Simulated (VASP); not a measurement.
# SiRu (Pm-3m) in VASP: equation of state, part 2 of 2

VASP 6.6.1. The steps go on from the part before.

## (3) Equation of state, PBE, 11.90 Å³/atom (volume scaled by 0.96)

File INCAR:

```
SYSTEM = SiRu
PREC     = Accurate       ! precision mode
ENCUT    = 520            ! plane-wave cutoff, eV
EDIFF    = 1E-7           ! SCF threshold, eV
ISMEAR   = -1             ! smearing method
SIGMA    = 0.05           ! smearing width, eV
LREAL    = .FALSE.        ! projectors in reciprocal space
LASPH    = .TRUE.         ! aspherical terms in the spheres
NELM     = 100            ! most SCF steps
ALGO     = Normal         ! electronic algorithm
ISIF     = 2              ! what is computed and relaxed
LWAVE    = .FALSE.        ! write WAVECAR
LCHARG   = .FALSE.        ! write CHGCAR
GGA      = PE             ! functional
NBANDS   = 16             ! bands
```

File KPOINTS:

```
Automatic mesh
0
G
  9 9 9
  0 0 0
```

File POSCAR:

```
SiRu
1.0
    2.8767121567      0.0000000000      0.0000000000
    0.0000000000      2.8767121567      0.0000000000
    0.0000000000      0.0000000000      2.8767121567
Ru Si
1 1
Direct
    0.0000000000      0.0000000000      0.0000000000
    0.5000000000      0.5000000000      0.5000000000
```

Potentials or basis: VASP PAW PBE potentials, release 64 (Ru_pv, Si).

Launch:

```sh
> cat potpaw_PBE.64/Ru_pv/POTCAR potpaw_PBE.64/Si/POTCAR > POTCAR
> mpirun -np 1 vasp_std > vasp.out
```

OUTCAR:

```text
SYSTEM = SiRu
   PREC = Accurate
   ENCUT = 520
   EDIFF = 1E-7
   ISMEAR = -1
   LREAL = .FALSE.
   LASPH = .TRUE.
   NELM = 100
   ISIF = 2
   GGA = PE

 ion  position               nearest neighbor table
   1  0.000  0.000  0.000-   2 2.49   2 2.49   2 2.49   2 2.49   2 2.49   2 2.49   2 2.49   2 2.49

   2  0.500  0.500  0.500-   1 2.49   1 2.49   1 2.49   1 2.49   1 2.49   1 2.49   1 2.49   1 2.49

  LATTYP: Found a simple cubic cell.
 ALAT       =     2.8767121567

  Lattice vectors:

 A1 = (   2.8767121567,   0.0000000000,   0.0000000000)
 A2 = (   0.0000000000,   2.8767121567,   0.0000000000)
 A3 = (   0.0000000000,   0.0000000000,   2.8767121567)

Analysis of symmetry for initial positions (statically):
=====================================================================
 Subroutine PRICEL returns:
 Original cell was already a primitive cell.

 Routine SETGRP: Setting up the symmetry group for a
 simple cubic supercell.

 Subroutine GETGRP returns: Found 48 space group operations
 (whereof 48 operations were pure point group operations)
 out of a pool of 48 trial point group operations.

The static configuration has the point symmetry O_h .

Analysis of symmetry for dynamics (positions and initial velocities):
=====================================================================
 Subroutine PRICEL returns:
 Original cell was already a primitive cell.

 Routine SETGRP: Setting up the symmetry group for a
 simple cubic supercell.

 Subroutine GETGRP returns: Found 48 space group operations
 (whereof 48 operations were pure point group operations)
 out of a pool of 48 trial point group operations.

The dynamic configuration has the point symmetry O_h .

 Subroutine INISYM returns: Found 48 space group operations
 (whereof 48 operations are pure point group operations),
 and found     1 'primitive' translations

----------------------------------------------------------------------------------------

                                     Primitive cell

  volume of cell :      23.8062

  direct lattice vectors                    reciprocal lattice vectors
     2.876712157  0.000000000  0.000000000     0.347619068  0.000000000  0.000000000
     0.000000000  2.876712157  0.000000000     0.000000000  0.347619068  0.000000000
     0.000000000  0.000000000  2.876712157     0.000000000  0.000000000  0.347619068

  length of vectors
     2.876712157  2.876712157  2.876712157     0.347619068  0.347619068  0.347619068

  position of ions in fractional coordinates (direct lattice)
     0.000000000  0.000000000  0.000000000
     0.500000000  0.500000000  0.500000000

  ion indices of the primitive-cell ions
   primitive index   ion index
                 1           1
                 2           2

----------------------------------------------------------------------------------------

 KPOINTS: Automatic mesh

Automatic generation of k-mesh.
 Grid dimensions read from file:
 generate k-points for:    9    9    9

 Generating k-lattice:

  Cartesian coordinates                     Fractional coordinates (reciprocal lattice)
     0.038624341  0.000000000  0.000000000     0.111111111  0.000000000  0.000000000
     0.000000000  0.038624341  0.000000000     0.000000000  0.111111111  0.000000000
     0.000000000  0.000000000  0.038624341     0.000000000  0.000000000  0.111111111

  Length of vectors
     0.038624341  0.038624341  0.038624341

  Shift w.r.t. Gamma in fractional coordinates (k-lattice)
     0.000000000  0.000000000  0.000000000

 Subroutine IBZKPT returns following result:
 ===========================================

 Found     35 irreducible k-points:

 Following reciprocal coordinates:
            Coordinates               Weight
  0.000000  0.000000  0.000000      1.000000
  0.111111  0.000000  0.000000      6.000000
  0.222222  0.000000  0.000000      6.000000
  0.333333  0.000000  0.000000      6.000000
  0.444444  0.000000  0.000000      6.000000
  0.111111  0.111111  0.000000     12.000000
[... 27 lines left out ...]
  0.444444  0.444444  0.333333     24.000000
  0.444444  0.444444  0.444444      8.000000
   k-points           NKPTS =     35   k-points in BZ     NKDIM =     35   number of bands    NBANDS=     16
   number of dos      NEDOS =    301   number of ions     NIONS =      2
   total plane-waves  NPLWV =  13824
   dimension x,y,z NGX =    24 NGY =   24 NGZ =   24
   dimension x,y,z NGXF=    48 NGYF=   48 NGZF=   48
   ions per type =               1   1
   NGX,Y,Z   is equivalent  to a cutoff of  13.87, 13.87, 13.87 a.u.
   NGXF,Y,Z  is equivalent  to a cutoff of  27.74, 27.74, 27.74 a.u.
 SYSTEM =  SiRu
   PREC   = accura    normal or accurate (medium, high low for compatibility)
   ISTART =      0    job   : 0-new  1-cont  2-samecut
   ICHARG =      2    charge: 1-file 2-atom 10-const
   ISPIN  =      1    spin polarized calculation?
   LNONCOLLINEAR =      F non collinear calculations
   LSORBIT =      F    spin-orbit coupling
   LASPH  =      T    aspherical Exc in radial PAW
   ENCUT  =  520.0 eV  38.22 Ry    6.18 a.u.   5.35  5.35  5.35*2*pi/ulx,y,z
   NELM   =    100;   NELMIN=  2; NELMDL= -5     # of ELM steps
   EDIFF  = 0.1E-06   stopping-criterion for ELM
   LREAL  =      F    real-space projection
   EDIFFG = 0.1E-05   stopping-criterion for IOM
   NSW    =      0    number of steps for IOM
   IBRION =     -1    ionic relax: 0-MD 1-quasi-New 2-CG
   NFREE  =      0    steps in history (QN), initial steepest desc. (CG)
   ISIF   =      2    stress and relaxation
   ISYM   =      2    0-nonsym 1-usesym 2-fastsym
   POTIM  = 0.5000    time-step for ionic-motion
   TEBEG  =    0.0;   TEEND  =   0.0 temperature during run
   PSTRESS=    0.0 pullay stress
   NELECT =      18.0000    total number of electrons
   NUPDOWN=      -1.0000    fix difference up-down
   EMIN   =  10.00;   EMAX   =-10.00  energy-range for DOS
   EFERMI =   0.00;   METHOD = LEGACY
   ISMEAR =    -1;   SIGMA  =   0.05  broadening in eV -4-tet -1-fermi 0-gaus
   EFERMI_NEDOS =   21; number of points for ismear=-14 and -15
   IALGO  =     38    algorithm
   IMIX   =      4    mixing-type and parameters
     AMIX     =   0.40;   BMIX     =  1.00
     AMIX_MAG =   1.60;   BMIX_MAG =  1.00
  volume/ion in A,a.u.               =      11.90        80.33
  Fermi-wavevector in a.u.,A,eV,Ry     =   1.491429  2.818392 30.264262  2.224361
  Thomas-Fermi vector in A             =   2.604085
   LORBIT       =      0    0 simple, 1 ext, 2 COOP (PROOUT), +10 PAW based schemes
   GGA     = PE    functional components
   LHFCALC =     F    Hartree Fock is set to
   AEXX    =    0.0000 exact exchange contribution
   IVDW    =     0    specifies the selected vdW correction
   LEPSILON=     F    determine dielectric tensor
   LRPA    =     F    only Hartree local field effects (RPA)
 non-spin polarized calculation
  energy-cutoff  :      520.00
  volume of cell :       23.81
 maximum number of plane-waves:       656
 NGX is ok and might be reduce to    24
   NGX = 11   NGY = 11   NGZ = 11

 number of electron      18.0000003 magnetization

 Free energy of the ion-electron system (eV)
  ---------------------------------------------------
  ext. energy  EPLUGINS =         0.00000000
  ---------------------------------------------------
  free energy    TOTEN  =       -15.82014366 eV

  energy without entropy =      -15.81678144  energy(sigma->0) =      -15.81846255

 E-fermi :  14.2410     XC(G=0): -13.4662

 val. band max:       14.1933785941   @ k =   0.4444   0.4444   0.3333
 cond. band min:      14.4025519418   @ k =   0.4444   0.4444   0.4444
 fundamental gap:      0.2091733478
 Fermi energy:        14.2410324864

 k-point     1 :       0.0000    0.0000    0.0000
  band No.  band energies     occupation
      1     -28.7779      2.00000
      2     -28.7779      2.00000
      3     -28.7779      2.00000
      4       0.6080      2.00000
      5       8.6992      2.00000
      6       8.6992      2.00000
[... 8 lines left out ...]
     15      25.0966      0.00000
     16      26.4623      0.00000
[... 628 lines left out ...]
 k-point    35 :       0.4444    0.4444    0.4444
  band No.  band energies     occupation
      1     -29.0132      2.00000
      2     -29.0121      2.00000
      3     -29.0121      2.00000
      4       6.3767      2.00000
      5       6.8234      2.00000
      6       6.8234      2.00000
[... 8 lines left out ...]
     15      21.6299      0.00000
     16      25.0964      0.00000

------------------------ aborting loop because EDIFF is reached ----------------------------------------

  FORCE on cell =-STRESS in cart. coord.  units (eV):
  Direction    XX          YY          ZZ          XY          YZ          ZX
  --------------------------------------------------------------------------------------
  -------------------------------------------------------------------------------------
  Total        2.7409719      2.7409719      2.7409719     -0.0000000     -0.0000000     -0.0000000
  in kB      184.4700843    184.4700843    184.4700843     -0.0000000     -0.0000000     -0.0000000
  external PRESSURE =     184.4700843 kB  Pullay stress =       0.0000000 kB

 VOLUME and BASIS-vectors are now :
 -----------------------------------------------------------------------------
  energy-cutoff  :      520.00
  volume of cell :       23.81
      direct lattice vectors                 reciprocal lattice vectors
     2.876712157  0.000000000  0.000000000     0.347619068  0.000000000  0.000000000
     0.000000000  2.876712157  0.000000000     0.000000000  0.347619068  0.000000000
     0.000000000  0.000000000  2.876712157     0.000000000  0.000000000  0.347619068

 POSITION                                       TOTAL-FORCE (eV/Angst)
 -----------------------------------------------------------------------------------
      0.00000      0.00000      0.00000         0.000000      0.000000      0.000000
      1.43836      1.43836      1.43836         0.000000      0.000000      0.000000
 -----------------------------------------------------------------------------------
    total drift:                                0.000000      0.000000      0.000000

  FREE ENERGIE OF THE ION-ELECTRON SYSTEM (eV)
  ---------------------------------------------------
  free  energy   TOTEN  =       -15.8201436624 eV

  energy  without entropy=      -15.8167814429  energy(sigma->0) =      -15.81846255
```

It took 8.5 s on 1 thread of Intel Xeon 6975P-C (Granite Rapids), shared host; peak memory 0.13 GiB.

What came out:

| Quantity | Value |
| --- | --- |
| Free energy | -15.8201 eV |
| Pressure | 18.4 GPa |
| Band gap on the k mesh | none (metal or under the smearing width) |

## (4) Equation of state, PBE, 12.15 Å³/atom (volume scaled by 0.98)

File INCAR:

```
ALGO     = Normal         # electronic algorithm
EDIFF    = 1E-7           # SCF threshold, eV
ENCUT    = 520            # plane-wave cutoff, eV
GGA      = PE             # functional
ISIF     = 2              # what is computed and relaxed
ISMEAR   = -1             # smearing method
LASPH    = True           # aspherical terms in the spheres
LCHARG   = False          # write CHGCAR
LREAL    = False          # projectors in reciprocal space
LWAVE    = False          # write WAVECAR
NBANDS   = 16             # bands
NELM     = 100            # most SCF steps
PREC     = Accurate       # precision mode
SIGMA    = 0.05           # smearing width, eV
```

File KPOINTS:

```
k-points
0
Gamma
  9 9 9
```

File POSCAR:

```
SiRu
1.0
    2.8965521778      0.0000000000      0.0000000000
    0.0000000000      2.8965521778      0.0000000000
    0.0000000000      0.0000000000      2.8965521778
Ru Si
1 1
Direct
    0.0000000000      0.0000000000      0.0000000000
    0.5000000000      0.5000000000      0.5000000000
```

Launch:

```sh
> cat potpaw_PBE.64/Ru_pv/POTCAR potpaw_PBE.64/Si/POTCAR > POTCAR
> mpirun -np 1 vasp_std > vasp.out
```

Wall time 8.6 s (1 thread of Intel Xeon 6975P-C (Granite Rapids), shared host); peak memory 0.13 GiB.

Results (log left out):

* Free energy: -15.8670 eV
* Pressure: 11.8 GPa
* Band gap on the k mesh: none (metal or under the smearing width)

## (5) Equation of state, PBE, 12.65 Å³/atom (volume scaled by 1.02)

File INCAR:

```
SYSTEM = SiRu
ALGO = Normal
EDIFF = 1E-7
ENCUT = 520
GGA = PE
ISIF = 2
ISMEAR = -1
LASPH = .True.
LCHARG = .False.
LREAL = .False.
LWAVE = .False.
NBANDS = 16
NELM = 80
PREC = Accurate
SIGMA = 0.05
```

File KPOINTS:

```
k-points
0
Gamma
  9 9 9
  0 0 0
```

File POSCAR:

```
SiRu
1.0
    2.9354367128      0.0000000000      0.0000000000
    0.0000000000      2.9354367128      0.0000000000
    0.0000000000      0.0000000000      2.9354367128
Ru Si
1 1
Direct
    0.0000000000      0.0000000000      0.0000000000
    0.5000000000      0.5000000000      0.5000000000
```

Launch:

```sh
> cat potpaw_PBE.64/Ru_pv/POTCAR potpaw_PBE.64/Si/POTCAR > POTCAR
> mpirun -np 1 vasp_std > vasp.out
```

Run time: 8.3 s. Hardware: 1 thread of Intel Xeon 6975P-C (Granite Rapids), shared host; peak memory 0.13 GiB.

Results (log left out):

| Item | Value |
| --- | --- |
| Free energy | -15.9036 eV |
| Pressure | 0.3 GPa |
| Band gap on the k mesh | none (metal or under the smearing width) |

## (6) Equation of state, PBE, 12.89 Å³/atom (volume scaled by 1.04)

File INCAR:

```
PREC = Accurate
ENCUT = 520
EDIFF = 1E-7
ISMEAR = -1
SIGMA = 0.05
LREAL = F
LASPH = T
NELM = 80
ALGO = Normal
ISIF = 2
LWAVE = F
LCHARG = F
GGA = PE
NBANDS = 16
```

File KPOINTS:

```
Automatic mesh
0
Gamma
  9 9 9
```

File POSCAR:

```
SiRu
1.0
    2.9544985242      0.0000000000      0.0000000000
    0.0000000000      2.9544985242      0.0000000000
    0.0000000000      0.0000000000      2.9544985242
Ru Si
1 1
Direct
    0.0000000000      0.0000000000      0.0000000000
    0.5000000000      0.5000000000      0.5000000000
```

Potentials or basis: VASP PAW PBE potentials, release 64 (Ru_pv, Si).

Launch:

```sh
> cat potpaw_PBE.64/Ru_pv/POTCAR potpaw_PBE.64/Si/POTCAR > POTCAR
> mpirun -np 1 vasp_std > vasp.out
```

Wall time 8.9 s (1 thread of Intel Xeon 6975P-C (Granite Rapids), shared host); peak memory 0.13 GiB.

Results (log left out):

```
Free energy            : -15.8972 eV
Pressure               : -4.5 GPa
Band gap on the k mesh : none (metal or under the smearing width)
```

## (7) Equation of state, PBE, 13.14 Å³/atom (volume scaled by 1.06)

File INCAR:

```
SYSTEM = SiRu
PREC = Accurate
ENCUT = 520
EDIFF = 1E-7
ISMEAR = -1
SIGMA = 0.05
LREAL = .FALSE.
LASPH = .TRUE.
NELM = 100
ALGO = Normal
ISIF = 2
LWAVE = .FALSE.
LCHARG = .FALSE.
GGA = PE
NBANDS = 16
```

File KPOINTS:

```
regular mesh
0
G
  9 9 9
  0 0 0
```

File POSCAR:

```
SiRu
1.0
    2.9733174935      0.0000000000      0.0000000000
    0.0000000000      2.9733174935      0.0000000000
    0.0000000000      0.0000000000      2.9733174935
Ru Si
1 1
Direct
    0.0000000000      0.0000000000      0.0000000000
    0.5000000000      0.5000000000      0.5000000000
```

Launch:

```sh
> cat potpaw_PBE.64/Ru_pv/POTCAR potpaw_PBE.64/Si/POTCAR > POTCAR
> mpirun -np 1 vasp_std > vasp.out
```

Run time: 8.9 s. Hardware: 1 thread of Intel Xeon 6975P-C (Granite Rapids), shared host; peak memory 0.14 GiB.

The run converged. Its results:

| Quantity | Value |
| --- | --- |
| Free energy | -15.8766 eV |
| Pressure | -8.8 GPa |
| Band gap on the k mesh | none (metal or under the smearing width) |

## (8) Equation of state, PBE

This step only gathers the single runs of the series.

Results:

```yaml
Equilibrium_volume: 12.67 Å³/atom
Bulk_modulus: 259 GPa
Pressure_derivative_of_the_bulk_modulus: 4.5
```

Energy against volume, from the lowest point:
| volume (Å³/atom) | energy (meV/atom) |
| --- | --- |
| 11.655 | 76.02 |
| 11.903 | 41.72 |
| 12.151 | 18.30 |
| 12.399 | 4.72 |
| 12.647 | 0.00 |
| 12.895 | 3.20 |
| 13.143 | 13.48 |
